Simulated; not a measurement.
## TiTeS under changes of volume

One of the cells (24.461 Å³/atom); the others are scaled copies at fixed shape and fractional positions:

```
Te Ti S
1.0
     3.60350    0.00000    0.00000
    -1.80175    3.12072    0.00000
     0.00000    0.00000    6.52559
Te Ti S
1 1 1
Direct
  0.00000 0.00000 0.74701
  0.33333 0.66667 0.03327
  0.66667 0.33333 0.21972
```

The cell comes from a database or a generator and needn't be the stable form of this composition.

- Program: an electronic-structure code
- Functional: PBE
- Potentials or basis: built-in PAW
- Cutoff: 420 eV (not typed: the program's choice for these potentials)
- k mesh: 9 × 9 × 4
- Occupations: fermi-dirac, width 0.05 eV
- Spin: no spin polarisation

```csv
volume (Å³/atom),energy over the lowest point (meV/atom),pressure (GPa),largest force (eV/Å)
22.994,26.61,5.6,0.816
23.483,12.42,3.7,0.580
23.972,?,?,?
24.461,0.00,0.5,0.158
24.950,0.76,-0.9,0.174
25.440,5.58,-2.2,0.347
25.929,14.05,-3.3,0.509
```

Q: What does the run at 23.972 Å³/atom give?

A: Energy over the lowest point 3.73 meV/atom; pressure 2.0 GPa; largest force 0.362 eV/Å.

Worked out: A Birch-Murnaghan fit of order 3 (a polynomial in V^(-2/3)) to the other rows has its minimum at 24.62 Å³/atom with B0 = V·E''(V) = 71 GPa and B' = 4.1 at fixed shape and positions, which overstates the stiffness. It gives 3.73 meV/atom at 23.972 Å³/atom, against the run's 3.73, and -dE/dV = 2.0 GPa, against 2.0.

Energies are extrapolated to zero smearing.

Caveats: this functional lacks dispersion, which binds the layers, so the pressure and a relaxed spacing across them are unreliable.

Time and hardware: 7 timed runs behind this (PBE single point; inputs of 3 atoms) took 1.6 to 2.3 s of wall time each (median 1.7 s), on 2 threads of Intel Xeon 6975P-C (Granite Rapids). Launch command: `dft run input.yaml --threads 2 --pin off --max-ram 5120MiB --backend cpu --events-out ev --progress --plain --runs-dir out`. The hosts were shared with other jobs. The program was a development build.
